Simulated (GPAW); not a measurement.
# TiSi (Amm2) in GPAW: convergence with density grid spacing (A)

Aim: find how far density grid spacing (A) must go before the results for TiSi settle, at LDA. This setting moves, with any that are tied to it; all else stays.

Program: GPAW 26.7.0. These are calculated values, not measurements. Logs are shortened: lines on timing, memory, paths and dates and some standing lists are left out, and cuts for length are marked. The log counts tension as positive stress, the text compression.

## (1) The crystal as given

It takes space group Amm2 (No. 38, orthorhombic). The conventional cell has a = 3.799 Å, b = 3.613 Å, c = 4.279 Å, α = 90.00°, β = 90.00°, γ = 90.00°. Around Ti (site symmetry mm2) lie 8 Si at 2.62 to 2.90 Å and 4 Ti at 2.80 Å. Si (site symmetry mm2) is surrounded by 8 Ti at 2.62 to 2.90 Å and 4 Si at 2.80 Å.

The cell comes from a database or a generator and needn't be the stable form of this composition.

## (2) With density grid spacing (A) 0.24

Contents of run.py:

```python
from ase.dft.bandgap import bandgap
from ase.io import read, write
from ase.units import GPa
from gpaw import GPAW, PW

atoms = read('TiSi.xyz')

calc = GPAW(mode=PW(600),
            h=0.24,
            xc='LDA',
            kpts={'size': (5, 7, 7), 'gamma': True},
            occupations={'name': 'fermi-dirac', 'width': 0.05},
            nbands=18,
            convergence={'density': 1e-05, 'energy': 1e-05},
            maxiter=100,
            txt='gpaw.txt')
atoms.calc = calc
energy = atoms.get_potential_energy()
forces = atoms.get_forces()
stress = atoms.get_stress()
calc.write('gs.gpw')
write('result.traj', atoms)
print(f'Energy: {energy:.6f} eV')
print('Forces (eV/A):')
print(forces.round(4))
print('Stress (GPa):', (stress / GPa).round(3))
print('Fermi level:', round(calc.get_fermi_level(), 4), 'eV')
print(f'Gap: {bandgap(calc)[0]:.4f} eV, direct: {bandgap(calc, direct=True)[0]:.4f} eV')
```

Contents of TiSi.xyz:

```xyz
2
Lattice="3.7989490000 0.0000000000 0.0000000000 0.0000000000 1.8066970000 2.1394810000 0.0000000000 -1.8066970000 2.1394810000" Properties=species:S:1:pos:R:3 pbc="T T T"
Ti     0.0000000000      0.0000000000      0.1918515402
Si     1.8994745000      0.0000000000      2.3819441028
```

Potentials or basis: the program's PAW data sets (release 1.2.1) made for this functional, pw.

On the command line:

```console
OMP_NUM_THREADS=1 python run.py
```

Run time: 8 s. Hardware: 1 thread of Arm Neoverse V2, shared host; peak memory 0.15 GiB.

Results:

```
Free energy            : -14.6049 eV
Pressure               : -8.2 GPa
Largest force          : 0.039 eV/Å
Band gap on the k mesh : none (metal or under the smearing width)
```

## (3) With density grid spacing (A) 0.2

Changes to run.py since step 2:

```diff
@@ -8,3 +8,3 @@
 calc = GPAW(mode=PW(600),
-            h=0.24,
+            h=0.2,
             xc='LDA',
```

TiSi.xyz is that of step 2.

Potentials or basis: the program's PAW data sets (release 1.2.1) made for this functional, pw.

On the command line:

```console
OMP_NUM_THREADS=1 python run.py
```

It took 9.3 s on 1 thread of Arm Neoverse V2, shared host; peak memory 0.15 GiB.

Results:

- Free energy: -14.6082 eV
- Pressure: -8.0 GPa
- Largest force: 0.038 eV/Å
- Band gap on the k mesh: none (metal or under the smearing width)

## (4) With density grid spacing (A) 0.17

Changes to run.py since step 3:

```diff
@@ -8,3 +8,3 @@
 calc = GPAW(mode=PW(600),
-            h=0.2,
+            h=0.17,
             xc='LDA',
```

TiSi.xyz is that of step 3.

On the command line:

```console
OMP_NUM_THREADS=1 python run.py
```

Run time: 14 s. Hardware: 1 thread of Arm Neoverse V2, shared host; peak memory 0.15 GiB.

What came out:

| Item | Value |
| --- | --- |
| Free energy | -14.6082 eV |
| Pressure | -8.0 GPa |
| Largest force | 0.038 eV/Å |
| Band gap on the k mesh | none (metal or under the smearing width) |

## (5) With density grid spacing (A) 0.15

Changes to run.py since step 4:

```diff
@@ -8,3 +8,3 @@
 calc = GPAW(mode=PW(600),
-            h=0.17,
+            h=0.15,
             xc='LDA',
```

TiSi.xyz is that of step 4.

On the command line:

```console
OMP_NUM_THREADS=1 python run.py
```

It took 15 s on 1 thread of Arm Neoverse V2, shared host; peak memory 0.16 GiB.

Results (log left out):

```
Free energy            : -14.6082 eV
Pressure               : -8.0 GPa
Largest force          : 0.038 eV/Å
Band gap on the k mesh : none (metal or under the smearing width)
```

## (6) With density grid spacing (A) 0.13

Changes to run.py since step 5:

```diff
@@ -8,3 +8,3 @@
 calc = GPAW(mode=PW(600),
-            h=0.15,
+            h=0.13,
             xc='LDA',
```

TiSi.xyz is that of step 5.

Potentials or basis: the program's PAW data sets (release 1.2.1) made for this functional, pw.

On the command line:

```console
OMP_NUM_THREADS=1 python run.py
```

Run time: 24 s. Hardware: 1 thread of Arm Neoverse V2, shared host; peak memory 0.17 GiB.

The run converged. Its results:

* Free energy: -14.6082 eV
* Pressure: -8.0 GPa
* Largest force: 0.038 eV/Å
* Band gap on the k mesh: none (metal or under the smearing width)

## (7) With density grid spacing (A) 0.11

Changes to run.py since step 6:

```diff
@@ -8,3 +8,3 @@
 calc = GPAW(mode=PW(600),
-            h=0.13,
+            h=0.11,
             xc='LDA',
```

TiSi.xyz is that of step 6.

On the command line:

```console
OMP_NUM_THREADS=1 python run.py
```

It took 34 s on 1 thread of Arm Neoverse V2, shared host; peak memory 0.19 GiB.

Results (log left out):

```yaml
Free_energy: -14.6082 eV
Pressure: -8.0 GPa
Largest_force: 0.038 eV/Å
Band_gap_on_the_k_mesh: none (metal or under the smearing width)
```

## (8) With density grid spacing (A) 0.09

Changes to run.py since step 7:

```diff
@@ -8,3 +8,3 @@
 calc = GPAW(mode=PW(600),
-            h=0.11,
+            h=0.09,
             xc='LDA',
```

TiSi.xyz is that of step 7.

Potentials or basis: the program's PAW data sets (release 1.2.1) made for this functional, pw.

On the command line:

```console
OMP_NUM_THREADS=1 python run.py
```

gpaw.txt:

```text
__  _  _
 | _ |_)|_||  |
 |__||  | ||/\| - 26.7.0

Input parameters:
  mode=PW(ecut=600.0),
  convergence={'density': 1e-05, 'energy': 1e-05},
  h=0.09,
  kpts=MonkhorstPack(size=(5, 7, 7), gamma=True),
  maxiter=100,
  nbands=18,
  occupations=Occupations(name='fermi-dirac', width=0.05),
  xc=XC(name='LDA')

Diagonalizing LCAO Hamiltonian
Converting LCAO to pw mode

           Si

       Ti

Atoms  # Å, Bohr magnetons
|   | symbol |        x |        y |        z |    initial magnetic moments |
|---|--------|----------|----------|----------|-----------------------------|
| 0 |     Ti | 0.000000 | 0.000000 | 0.191852 | ( 0.0000,  0.0000,  0.0000) |
| 1 |     Si | 1.899474 | 0.000000 | 2.381944 | ( 0.0000,  0.0000,  0.0000) |

Unit cell  # Å
| periodic |        x |         y |        z |  lengths |    angles |
|----------|----------|-----------|----------|----------|-----------|
|      yes | 3.798949 |  0.000000 | 0.000000 | 3.798949 | 80.359223 |
|      yes | 0.000000 |  1.806697 | 2.139481 | 2.800274 | 90.000000 |
|      yes | 0.000000 | -1.806697 | 2.139481 | 2.800274 | 90.000000 |

Number of symmetries: 4
Symmetry operations  # r_c * U_cc + t_c -> r_c
|   | kind |            matrix            |
|---|------|------------------------------|
| 0 |  E   |  1, 0, 0,  0, 1, 0,  0, 0, 1 |
| 1 |  σ   |  1, 0, 0,  0, 0, 1,  0, 1, 0 |
| 2 |  σ   | -1, 0, 0,  0, 1, 0,  0, 0, 1 |
| 3 |  C2  | -1, 0, 0,  0, 0, 1,  0, 1, 0 |

BZ-sampling:
  Number of BZ points: 245
  Number of IBZ points: 48

  Monkhorst-Pack size: [5, 7, 7]
  Monkhorst-Pack shift: [0, 0, 0]

K-points  # in reciprocal-cell coordinates
|     |                                coordinates |     weight |
|-----|--------------------------------------------|------------|
|   0 | (  0.00000000,   0.00000000,   0.00000000) | 0.00408163 |
|   1 | (  0.00000000,   0.14285714,  -0.14285714) | 0.00816327 |
|   2 | (  0.00000000,   0.14285714,   0.00000000) | 0.01632653 |
|   3 | (  0.00000000,   0.14285714,   0.14285714) | 0.00816327 |
|   4 | (  0.00000000,   0.28571429,  -0.28571429) | 0.00816327 |
|   5 | (  0.00000000,   0.28571429,  -0.14285714) | 0.01632653 |
|   6 | (  0.00000000,   0.28571429,   0.00000000) | 0.01632653 |
|   7 | (  0.00000000,   0.28571429,   0.14285714) | 0.01632653 |
|   8 | (  0.00000000,   0.28571429,   0.28571429) | 0.00816327 |
|   9 | (  0.00000000,   0.42857143,  -0.42857143) | 0.00816327 |
| ... |                                            |            |
|  47 | (  0.40000000,   0.42857143,   0.42857143) | 0.01632653 |

Plane wave coefficients: 1005
Cutoff: 600.0 eV

Spin-components: 1 (collinear spins)
Bands:           18
Projectors:      11
Spin-degeneracy: 2
Datatype:        complex128

Parallelization:
  kpt:    1
  domain: 1
  band:   1

Density:
  Valence electrons: 16.0
  Components: 1
  Grid points: [45 32 32]
  Charge: 0.0  # |e|

Potential:
  Grid points: [45 32 32]

species:
  Ti:
    name:    Titanium
    Z:       22.0
    valence: 12
    core:    10
    charge:  0.0  # [|e|]
    compensation charges:
      type: gauss
      rc: 0.38  # [Å]
      lmax: 2
    cutoffs:
      filter: 2.23  # [Å]
      core: 1.02  # [Å]
    projectors
    | kind |    occ | energy [eV] | rcut [Å] |
    |------|--------|-------------|----------|
    |   3s |  2.000 |     -62.257 |    1.270 |
    |   4s |  2.000 |      -4.593 |    1.270 |
    |   3p |  6.000 |     -38.791 |    1.058 |
    |   4p |  0.000 |      -1.536 |    1.058 |
    |   3d |  2.000 |      -4.463 |    1.058 |
    |    d |        |      22.748 |    1.058 |

    Using partial waves for Ti as LCAO basis

  Si:
    name:    Silicon
    Z:       14.0
    valence: 4
    core:    10
    charge:  0.0  # [|e|]
    compensation charges:
      type: gauss
      rc: 0.33  # [Å]
      lmax: 2
    cutoffs:
      filter: 1.86  # [Å]
      core: 2.06  # [Å]
    projectors
    | kind |    occ | energy [eV] | rcut [Å] |
    |------|--------|-------------|----------|
    |   3s |  2.000 |     -10.878 |    1.058 |
    |   3p |  2.000 |      -4.162 |    1.058 |
    |    s |        |      16.334 |    1.058 |
    |    p |        |      23.049 |    1.058 |
    |    d |        |       0.000 |    1.058 |

    Using partial waves for Si as LCAO basis

Reference energy: -31032.662242  # eV

eigensolver:
  PPCG
  Converge bands: occupied
  niter=2

density mixing:
  MSR1-Mixer
  Pratt-step length: 0.05
  Maximum mixing coefficient: 0.75
  Old densities: 10
  SVD Regularization: 0.005
  Good broyden scale: 1.0
  Trust region scale: 1.0
  Backstep threshold: 4.0
  History deletion threshold: 6.0
  Fourier metric: weight=20.0, sigma=0.015

occupation numbers:
  Fermi-Dirac:
    width: 0.0500  # eV

poisson solver:
  ecut: 4800.0  # eV

xc functional:
  name: None

convergence criteria:
- Maximum integral of absolute [dens]ity change: 1e-05 electrons / valence electron
- Maximum [total energy] change in last 3 cyles: 1e-05 eV / valence electron
- Maximum integral of absolute [eigenst]ate change: 4e-08 eV^2 / valence electron
maximum number of iterations: 100

SCF iterations
|iter     | |      energy | eigst |  dens |
|---------|-|-------------|-------|-------|
|iter:   1| |  -14.744656 | +0.23 |       |
|iter:   2| |  -14.715623 | -2.72 | -1.25 |
|iter:   3| |  -14.602818 | -1.96 | -1.29 |
|iter:   4| |  -14.605441 | -2.99 | -1.82 |
|iter:   5| |  -14.604365 | -3.53 | -2.22 |
|iter:   6| |  -14.604358 | -4.28 | -2.44 |
|iter:   7| |  -14.604361c| -6.51 | -3.65 |
|iter:   8| |  -14.604362c| -7.75c| -4.08 |
|iter:   9| |  -14.604362c| -8.14c| -4.96 |
|iter:  10| |  -14.604362c| -8.98c| -5.85c|

Converged in 10 steps
Energy contributions relative to reference atoms: (reference = -31032.662242)

Energy contributions:
  Kinetic:          10.659587
  Coulomb:          -8.496870
  Zero:             -0.057059
  External:          0.000000
  Xc:              -16.706216
  Entropy:          -0.007608
  Spinorbit:         0.000000
  ----------------------------
  Free energy:     -14.608166
  Extrapolated:    -14.604362

dipole moment: (-12.106547, 0.000000, -10.998565)  # |e|*Ang

Fermi level: 9.540
Eigenvalues  # (at kpt = [0.000, 0.000, 0.000])
| band index |      eig [eV] | occ [0-2] |
|------------|---------------|-----------|
|          0 |       -46.552 |     2.000 |
|          1 |       -23.286 |     2.000 |
|          2 |       -22.867 |     2.000 |
|          3 |       -22.777 |     2.000 |
|          4 |        -2.081 |     2.000 |
|          5 |         7.181 |     2.000 |
[... 8 lines left out ...]
|         14 |        18.099 |     0.000 |
|         15 |        21.902 |     0.000 |
|        ... |               |           |
|         17 |        26.652 |     0.000 |

No gap
No difference between direct/indirect transitions

Forces  # eV/Ang
|       x |       y |        z |
|---------|---------|----------|
| 0.00000 | 0.00000 |  0.03829 |  # Ti   0
| 0.00000 | 0.00000 | -0.03826 |  # Si   1

Stress tensor  # eV/Ang^3
|        x |        y |        z |
|----------|----------|----------|
| 0.045698 | 0.000000 | 0.000000 |
| 0.000000 | 0.039007 | 0.000000 |
| 0.000000 | 0.000000 | 0.064739 |

# Writing to gs.gpw (mode='')
```

stdout:

```text
Energy: -14.604362 eV
Forces (eV/A):
[[ 0.      0.      0.0383]
 [ 0.      0.     -0.0383]]
Stress (GPa): [ 7.322  6.25  10.372  0.     0.     0.   ]
Fermi level: 9.5405 eV
Gap: 0.0000 eV, direct: 0.0000 eV
```

It took 53 s on 1 thread of Arm Neoverse V2, shared host; peak memory 0.24 GiB.

What came out:

```yaml
Free_energy: -14.6082 eV
Pressure: -8.0 GPa
Largest_force: 0.038 eV/Å
Band_gap_on_the_k_mesh: none (metal or under the smearing width)
```

## (9) Summary

| density grid spacing (A) | energy less the tightest run, at zero smearing (meV/atom) | pressure (GPa) | SCF cycles | CPU time (s) | peak memory (GiB) |
| --- | --- | --- | --- | --- | --- |
| 0.24 | 1.66 | -8.21 | 10 | 8 | 0.15 |
| 0.2 | 0.00 | -7.98 | 10 | 9.3 | 0.15 |
| 0.17 | 0.00 | -7.98 | 10 | 14 | 0.15 |
| 0.15 | 0.00 | -7.98 | 10 | 15 | 0.16 |
| 0.13 | 0.00 | -7.98 | 10 | 24 | 0.17 |
| 0.11 | 0.00 | -7.98 | 10 | 34 | 0.19 |
| 0.09 | 0.00 | -7.98 | 10 | 53 | 0.24 |

Against the tightest run, the energy stays within 1 meV/atom from 0.2 on; the pressure stays within 0.1 GPa from 0.2 on. The tightest run that finished is the yardstick and may itself not be fully converged.
